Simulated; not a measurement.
# CuTe (Pmmn): a series of runs

Aim: see how the results for CuTe move with the level of theory and the settings. Levels: PBEsol, PBEsol+U. Tasks: density of states.

Everything below comes from runs of the program. Logs are shortened: lines on timing, memory, paths and dates and some standing lists are left out, and cuts for length are marked.

## (1) The crystal as given

Symmetry: Pmmn, No. 59, orthorhombic system. The conventional cell has a = 3.155 Å, b = 4.092 Å, c = 6.956 Å, α = 90.00°, β = 90.00°, γ = 90.00°. Te (site symmetry mm2) has 4 Cu at 2.60 to 2.76 Å as nearest neighbours. Around Cu (site symmetry mm2) lie 4 Te at 2.60 to 2.76 Å and 4 Cu at 2.67 Å.

## (2) Density of states, PBEsol

The input, input.yaml:

```yaml
crystal:
  lattice:
    - [3.155, 0.0, 0.0]
    - [0.0, 4.092, 0.0]
    - [0.0, 0.0, 6.956]
  atoms:
    - { symbol: Te, position: [0.5, 0.5, 0.7787] }
    - { symbol: Te, position: [0.0, 0.0, 0.2213] }
    - { symbol: Cu, position: [0.5, 0.0, 0.5473] }
    - { symbol: Cu, position: [0.0, 0.5, 0.4527] }
kpoints:
  mp_grid: { grid: [8, 7, 4] }
scf:
  occupations: { method: fermi_dirac, width: 0.05 }
hamiltonian:
  xc: pbesol
  pseudopotentials: { kind: all_electron, lapw: { basis_error: 0.002 } }
output:
  forces: true
  stress: true
  eigenvalues: true
  dos: { projected: false, de: 0.1, e_range: [-14, 8] }
```

Potentials or basis: all-electron LAPW, scalar-relativistic.

Run with:

```sh
$ dft run input.yaml --threads 2 --pin off --max-ram 8192MiB --backend cpu --events-out ev --progress --plain --runs-dir out
```

Output:

```text
Warning: RAYON_NUM_THREADS=2 ignored (pool sized by the plan → 2); use --threads N
LAPW: plane waves up to 8.405 Å⁻¹, error target 2.0e-3 eV per atom; small_component_spin mean_spin; Cu in spheres of 1.285 Å, 19 of its electrons in bands, Dirac shells []; Te in spheres of 1.318 Å, 24 of its electrons in bands, Dirac shells [] (how accurate: hamiltonian.pseudopotentials.lapw.basis_error, Limitations)
Engine: dft, x86_64-unknown-linux-gnu
Pseudopotentials: kind: all_electron
Pseudopotential: Te, LAPW, valence charge 24, lapw/all_electron/scalar/gaussian/Te, Koelling and Harmon's equation, gaussian nucleus
Pseudopotential: Cu, LAPW, valence charge 19, lapw/all_electron/scalar/gaussian/Cu, Koelling and Harmon's equation, gaussian nucleus
Functional definition: PBEsol
  exchange = pbesol_x
  correlation = pbesol_c
Crystal: 4 atoms, lattice volume = 89.804 Å³
Basis set: ecut = 269.1711755837976 eV, 905 PW (Γ), exchange–correlation at level 2
Bands: 52, of which v1, the nominal top of the filled ones, is band 43 counted from 1 (42 counted from 0)
Symmetry: 8 space group operations
Space group: Pmmn (ITA 59), of the structure as read, at distance tolerance 4.5e-5 Å
k-points: 60 of 224
Non-local potential: Te, projectors of the file, none
Non-local potential: Cu, projectors of the file, none
Initial density: superposition of atomic densities (chi_scale 0.1, normalization cell, long waves kept (reshape's long-wave potential 0.16 eV rms))
Initial wavefunctions: plane waves of lowest kinetic energy (no species holds an atomic orbital)
Functional: x = pbesol(κ = 0.804, μ = 0.12345679012345678), c = pbesol(β = 0.046)
iter 1 solved again at ethr=1.67e-3 eV; its pass at ethr=1.00e-1 eV (dr2=1.44e0 eV) is discarded
SCF iter   1: F=—  HF=-459609.606619 eV  |F-HF|=—  |Δ(HF+E_count)|=         —  Δρ=3.35e-2  dr2=1.44e0  ethr=1.67e-3  ⟨swp⟩=2.0  Hψ=20615  notcnv=0
preconditioner: auto → LDOS  [metal: Δε(μ)=0.046 eV  Ē_g=8.675 eV  σ=0.050 eV  W_gap=0.22  n_scr=36 (ndim 8)  ℏωp=22.8 eV  f_vac=0.102  D(μ)=2.24/eV (n_scr^D=12)  β→1.0]
SCF iter   2: F=—  HF=-459611.423710 eV  |F-HF|=—  |Δ(HF+E_count)|=    1.82e0  Δρ=2.70e-2  dr2=4.16e0  ethr=1.67e-3  ⟨swp⟩=3.5  Hψ=10774  notcnv=0
SCF iter   3: F=—  HF=-459608.443497 eV  |F-HF|=—  |Δ(HF+E_count)|=    2.98e0  Δρ=1.14e-2  dr2=6.42e-1  ethr=1.67e-3  ⟨swp⟩=3.0  Hψ=9674  notcnv=0
iter 4 solved again at ethr=2.86e-5 eV; its pass at ethr=7.46e-4 eV (dr2=2.46e-2 eV) is discarded
SCF iter   4: F=—  HF=-459607.906866 eV  |F-HF|=—  |Δ(HF+E_count)|=   5.37e-1  Δρ=2.84e-3  dr2=2.47e-2  ethr=2.86e-5  ⟨swp⟩=2.0  Hψ=15856  notcnv=0
SCF iter   5: F=—  HF=-459607.899077 eV  |F-HF|=—  |Δ(HF+E_count)|=         —  Δρ=9.84e-4  dr2=1.59e-3  ethr=2.86e-5  ⟨swp⟩=2.0  Hψ=8660  notcnv=0
the basis was enlarged: its passes take 272.2 KiB over the memory plan, 2 of 2 planned eigensolver slots
SCF iter   6: F=—  HF=-459607.898337 eV  |F-HF|=—  |Δ(HF+E_count)|=   7.40e-4  Δρ=2.74e-4  dr2=2.07e-4  ethr=1.85e-6  ⟨swp⟩=2.0  Hψ=8646  notcnv=0
SCF iter   7: F=—  HF=-459607.898310 eV  |F-HF|=—  |Δ(HF+E_count)|=   2.71e-5  Δρ=4.67e-5  dr2=3.15e-6  ethr=2.41e-7  ⟨swp⟩=2.0  Hψ=8646  notcnv=0
SCF iter   8: F=—  HF=-459607.898308 eV  |F-HF|=—  |Δ(HF+E_count)|=   1.28e-6  Δρ=1.85e-5  dr2=5.42e-7  ethr=3.67e-9  ⟨swp⟩=2.0  Hψ=8646  notcnv=0
SCF iter   9: F=-459607.898308 eV  HF=-459607.898308 eV  |F-HF|=9.37e-9  |Δ(HF+E_count)|=   1.43e-7  Δρ=3.13e-6  dr2=5.36e-9  ethr=6.30e-10  ⟨swp⟩=2.0  Hψ=8646  notcnv=0
SCF 1 converged in 9 iterations: F = -459607.898308 eV  dr2 = 5.36e-9
SCF converged after 9 iterations
Free energy (F): -459607.898308 eV
Harris-Foulkes:  -459607.898308 eV  (|F-HF|=9.37e-9)
Internal energy: -459607.887070 eV  (E = F + TS)
E sigma→0 (E₀):  -459607.892689 eV
Entropy (-TS):   -0.011238 eV (-2.809 meV/atom)
Fermi energy:    12.364857 eV
--- Per-component energies (eV) ---
  E_band       = -3046.674026
  E_kinetic    = 481842.005583
  E_xc         = -13030.680645
  E_electrostatic = -928419.212009  (all electrons and nuclei)
  E_smearing   = -0.011238  (= −TS)
  E_closure    = 0.000000  (closes the sum)
  E_atoms      = -459591.985698  (free atoms, spherical and without spin; not in F)
  Σ components = -459607.898308   (vs F -459607.898308, Δ=0.00e0)
  Basis errors (estimates in eV, not in F): energy 7.5e-4 per atom: plane waves 6.8e-4 (3.9e-4 summed), levels above the bands 3.5e-73, relativity 2.0e-8, radial functions 6.9e-5, core shells 3.3e-8; eigenvalues (radial functions only) 1.5e-6; not estimated: angular momenta, meshes, grids; target (lapw.basis_error) 2.0e-3; muffin-tin radii Cu 1.285 Å, Te 1.318 Å
--- Forces (eV/Å), atoms counted from 1 ---
  atom   1  Te    -0.00000000     0.00000000    -0.28095794
  atom   2  Te     0.00000000     0.00000000     0.28095794
  atom   3  Cu    -0.00000000     0.00000000    -0.13005980
  atom   4  Cu     0.00000000     0.00000000     0.13005980
  max |Σ_I F_I| component: 0.00e0 eV/Å
--- Stress (GPa, compression-positive) ---
       -3.049776       0.000000      -0.000000
        0.000000      -3.153759       0.000000
       -0.000000       0.000000      -2.015818
  P = ⅓ Tr σ = -2.7398 GPa (-27.398 kbar)
--- Band table (eV; the first three rows and the last of 60) ---
  k-point 0: bands = ["-147.0687", "-147.0687", "-99.7878", "-99.7827", "-97.2365", "-97.2365", "-97.1464", "-97.1464", "-97.1312", "-97.1311", "-57.3734", "-57.3621", "-57.3607", "-57.3348", "-57.2716", "-57.2509", "-24.6999", "-24.6998", "-24.6342", "-24.6328", "-24.6158", "-24.6152", "-24.5627", "-24.5598", "-24.5554", "-24.5546", "-0.7276", "0.2833", "5.7813", "8.2703", "8.3132", "9.1474", "9.1912", "9.3500", "9.4492", "9.5665", "9.9293", "10.1150", "10.1597", "10.6061", "11.4412", "12.6634", "13.9082", "14.2135", "14.8575", "15.6128", "16.0853", "17.4067", "19.5112", "20.0049", "20.9205", "21.3481"]
  k-point 1: bands = ["-147.0687", "-147.0687", "-99.7878", "-99.7827", "-97.2365", "-97.2365", "-97.1464", "-97.1464", "-97.1312", "-97.1311", "-57.3734", "-57.3621", "-57.3607", "-57.3348", "-57.2716", "-57.2509", "-24.6999", "-24.6998", "-24.6341", "-24.6328", "-24.6158", "-24.6153", "-24.5626", "-24.5599", "-24.5553", "-24.5547", "-0.6129", "0.1009", "6.1725", "8.0315", "8.2544", "9.1474", "9.1827", "9.2930", "9.5629", "9.6239", "9.9293", "10.1142", "10.2381", "10.6061", "10.8399", "12.3067", "14.3487", "14.5601", "15.1396", "15.4076", "16.6775", "16.8052", "19.7631", "20.5342", "21.1819", "21.3807"]
  k-point 2: bands = ["-147.0687", "-147.0687", "-99.7878", "-99.7827", "-97.2365", "-97.2365", "-97.1464", "-97.1464", "-97.1312", "-97.1311", "-57.3734", "-57.3621", "-57.3607", "-57.3348", "-57.2716", "-57.2509", "-24.6999", "-24.6998", "-24.6341", "-24.6329", "-24.6157", "-24.6153", "-24.5625", "-24.5599", "-24.5552", "-24.5548", "-0.3690", "-0.2069", "6.8477", "7.4720", "8.2051", "9.0935", "9.1474", "9.3800", "9.5593", "9.7626", "9.9292", "10.1162", "10.3534", "10.3918", "10.6061", "11.9630", "14.5600", "14.8758", "15.1303", "15.4485", "16.8043", "17.3688", "19.8573", "19.9147", "20.3368", "20.9009"]
  k-point 59: bands = ["-147.0687", "-147.0687", "-99.7851", "-99.7851", "-97.2376", "-97.2376", "-97.1464", "-97.1464", "-97.1311", "-97.1311", "-57.3611", "-57.3611", "-57.3570", "-57.3570", "-57.2620", "-57.2620", "-24.6534", "-24.6534", "-24.6353", "-24.6353", "-24.6280", "-24.6280", "-24.5602", "-24.5602", "-24.5507", "-24.5507", "2.1158", "2.1158", "6.8142", "6.8142", "8.4992", "8.4992", "8.9615", "8.9615", "9.3680", "9.3680", "9.5849", "9.5849", "10.1911", "10.1911", "10.6326", "10.6326", "11.0547", "11.0547", "15.6695", "15.6695", "16.1673", "16.1673", "17.9729", "17.9729", "18.2056", "18.2056"]
```

Wall time 75 s (2 threads of Intel Xeon at 2.50GHz (Skylake/Cascade Lake), shared host); peak memory 0.7 GiB.

What came out:

- Free energy: -459607.8983 eV
- Pressure: -2.7 GPa
- Largest force: 0.281 eV/Å
- Band gap on the k mesh: none (metal or under the smearing width)

Forces in eV/Å, atoms in the order of the input:
```
Te   0.000  0.000 -0.281
Te   0.000  0.000  0.281
Cu   0.000  0.000 -0.130
Cu   0.000  0.000  0.130
```

States per cell in windows of 1 eV (zero at the Fermi level; states under -8 eV left out):
| from (eV) | total |
| --- | --- |
| -8.0 | 0.00 |
| -7.0 | 0.12 |
| -6.0 | 2.64 |
| -5.0 | 2.39 |
| -4.0 | 7.48 |
| -3.0 | 10.74 |
| -2.0 | 4.11 |
| -1.0 | 2.41 |
| 0.0 | 1.03 |
| 1.0 | 0.76 |
| 2.0 | 2.18 |
| 3.0 | 2.45 |
| 4.0 | 1.62 |
| 5.0 | 1.37 |
| 6.0 | 2.12 |
| 7.0 | 2.66 |

Caveat: this functional lacks dispersion, which binds the layers, so the pressure and a relaxed spacing across them are unreliable. The run has no spin-orbit coupling, so splittings on Te are missing.

## (3) Density of states, PBEsol+U

Changes to input.yaml since step 2:

```diff
@@ -17,2 +17,6 @@
   pseudopotentials: { kind: all_electron, lapw: { basis_error: 0.002 } }
+  hubbard:
+    sites: [{ species: Cu, l: d, u_eff: 2 }]
+    double_counting: fll
+    projectors: ortho-atomic
 output:
@@ -22 +26,2 @@
   dos: { projected: false, de: 0.1, e_range: [-14, 8] }
+  hubbard: {}
```

Potentials or basis: all-electron LAPW, scalar-relativistic.

Run with:

```sh
$ dft run input.yaml --threads 2 --pin off --max-ram 8192MiB --backend cpu --events-out ev --progress --plain --runs-dir out
```

Wall time 94 s (2 threads of Intel Xeon at 2.50GHz (Skylake/Cascade Lake), shared host); peak memory 0.84 GiB.

Results (log left out):

* Free energy: -459607.5210 eV
* Pressure: -2.5 GPa
* Largest force: 0.213 eV/Å
* Band gap on the k mesh: none (metal or under the smearing width)

Forces on the atoms (eV/Å):
```
Te   0.000  0.000 -0.213
Te   0.000  0.000  0.213
Cu   0.000  0.000 -0.128
Cu   0.000  0.000  0.128
```

Stress tensor (GPa, compression positive):
```
-3.20  0.00  0.00
 0.00 -2.72  0.00
 0.00  0.00 -1.48
```

Levels at points of the mesh, in eV from the Fermi level:
```csv
k point,band 41,band 42,band 43,band 44,band 45,band 46
"(0.00, 0.00, 0.00)",-0.89,0.30,1.68,1.97,2.64,3.35
"(0.00, 0.00, -0.50)",-2.01,-0.44,2.32,2.68,2.86,3.24
"(-0.50, 0.00, 0.00)",-1.42,-1.42,0.56,0.56,3.39,3.39
"(-0.50, 0.00, -0.50)",-0.61,-0.61,0.57,0.57,1.71,1.71
```

States per cell in windows of 1 eV (zero at the Fermi level; states under -8 eV left out):
| from (eV) | total |
| --- | --- |
| -8.0 | 0.00 |
| -7.0 | 0.13 |
| -6.0 | 3.03 |
| -5.0 | 4.71 |
| -4.0 | 11.71 |
| -3.0 | 5.01 |
| -2.0 | 3.45 |
| -1.0 | 1.98 |
| 0.0 | 0.91 |
| 1.0 | 0.73 |
| 2.0 | 2.01 |
| 3.0 | 2.52 |
| 4.0 | 1.64 |
| 5.0 | 1.37 |
| 6.0 | 2.08 |

Caveat: this functional lacks dispersion, which binds the layers, so the pressure and a relaxed spacing across them are unreliable; U without spin polarisation on a metal has little footing; the U is typed as a test and isn't derived for this compound. The run has no spin-orbit coupling, so splittings on Te are missing.

## (4) Density of states, PBEsol+U

Changes to input.yaml since step 3:

```diff
@@ -18,3 +18,3 @@
   hubbard:
-    sites: [{ species: Cu, l: d, u_eff: 2 }]
+    sites: [{ species: Cu, l: d, u_eff: 4 }]
     double_counting: fll
```

Run with:

```sh
$ dft run input.yaml --threads 2 --pin off --max-ram 8192MiB --backend cpu --events-out ev --progress --plain --runs-dir out
```

It took 89 s on 2 threads of Intel Xeon at 2.50GHz (Skylake/Cascade Lake), shared host; peak memory 0.83 GiB.

The run converged. Its results:

```
Free energy            : -459607.2053 eV
Pressure               : -2.1 GPa
Largest force          : 0.137 eV/Å
Band gap on the k mesh : none (metal or under the smearing width)
```

Forces in eV/Å, atoms in the order of the input:
```
Te   0.000  0.000 -0.137
Te   0.000  0.000  0.137
Cu   0.000  0.000 -0.127
Cu   0.000  0.000  0.127
```

Stress tensor (GPa, compression positive):
```
-3.21  0.00  0.00
 0.00 -2.21  0.00
 0.00  0.00 -0.91
```

Levels at points of the mesh, in eV from the Fermi level:
| k point | band 39 | band 40 | band 41 | band 42 | band 43 | band 44 | band 45 | band 46 | band 47 | band 48 |
| --- | --- | --- | --- | --- | --- | --- | --- | --- | --- | --- |
| (0.00, 0.00, 0.00) | -2.91 | -2.31 | -0.85 | 0.29 | 1.79 | 2.08 | 2.77 | 3.43 | 4.04 | 5.37 |
| (0.00, 0.00, -0.50) | -2.91 | -2.39 | -1.96 | -0.47 | 2.43 | 2.82 | 2.94 | 3.36 | 4.73 | 5.34 |
| (-0.50, 0.00, 0.00) | -3.26 | -3.26 | -1.52 | -1.52 | 0.58 | 0.58 | 3.52 | 3.52 | 5.47 | 5.47 |
| (-0.50, 0.00, -0.50) | -3.21 | -3.21 | -0.63 | -0.63 | 0.60 | 0.60 | 1.85 | 1.85 | 5.73 | 5.73 |

States per cell in windows of 1 eV (zero at the Fermi level; states under -8 eV left out):
```
from (eV)  total
     -8.0   0.00
     -7.0   0.15
     -6.0   3.83
     -5.0   8.78
     -4.0  10.32
     -3.0   2.07
     -2.0   2.99
     -1.0   1.87
      0.0   0.89
      1.0   0.69
      2.0   1.57
      3.0   2.77
      4.0   1.72
      5.0   1.39
      6.0   1.97
```

Caveat: this functional lacks dispersion, which binds the layers, so the pressure and a relaxed spacing across them are unreliable; U without spin polarisation on a metal has little footing; the U is typed as a test and isn't derived for this compound. Spin-orbit coupling is left out, which matters for the levels of Te.

## (5) Density of states, PBEsol+U

Changes to input.yaml since step 4:

```diff
@@ -18,3 +18,3 @@
   hubbard:
-    sites: [{ species: Cu, l: d, u_eff: 4 }]
+    sites: [{ species: Cu, l: d, u_eff: 6 }]
     double_counting: fll
```

Run with:

```sh
$ dft run input.yaml --threads 2 --pin off --max-ram 8192MiB --backend cpu --events-out ev --progress --plain --runs-dir out
```

It took 89 s on 2 threads of Intel Xeon at 2.50GHz (Skylake/Cascade Lake), shared host; peak memory 0.82 GiB.

The run converged. Its results:

* Free energy: -459606.9394 eV
* Pressure: -1.7 GPa
* Largest force: 0.126 eV/Å
* Band gap on the k mesh: none (metal or under the smearing width)

Forces in eV/Å, atoms in the order of the input:
```
Te   0.000  0.000 -0.060
Te   0.000  0.000  0.060
Cu   0.000  0.000 -0.126
Cu   0.000  0.000  0.126
```

Stress tensor (GPa, compression positive):
```
-3.13  0.00  0.00
 0.00 -1.64  0.00
 0.00  0.00 -0.33
```

Levels at points of the mesh, in eV from the Fermi level:
| k point | band 41 | band 42 | band 43 | band 44 | band 45 | band 46 |
| --- | --- | --- | --- | --- | --- | --- |
| (0.00, 0.00, 0.00) | -0.81 | 0.28 | 1.89 | 2.17 | 2.87 | 3.50 |
| (0.00, 0.00, -0.50) | -1.89 | -0.50 | 2.52 | 2.93 | 3.01 | 3.46 |
| (-0.50, 0.00, 0.00) | -1.58 | -1.58 | 0.60 | 0.60 | 3.63 | 3.63 |
| (-0.50, 0.00, -0.50) | -0.64 | -0.64 | 0.62 | 0.62 | 1.96 | 1.96 |

States per cell in windows of 1 eV (zero at the Fermi level; states under -8 eV left out):
```
from (eV)  total
     -8.0   0.00
     -7.0   0.33
     -6.0   7.48
     -5.0  11.87
     -4.0   3.56
     -3.0   1.83
     -2.0   2.82
     -1.0   1.97
      0.0   0.94
      1.0   0.64
      2.0   1.04
      3.0   2.99
      4.0   1.77
      5.0   1.56
      6.0   1.74
      7.0   2.43
```

Caveat: this functional lacks dispersion, which binds the layers, so the pressure and a relaxed spacing across them are unreliable; U without spin polarisation on a metal has little footing; the U is typed as a test and isn't derived for this compound. The run has no spin-orbit coupling, so splittings on Te are missing.

(Part 1 of 2 ends here.)
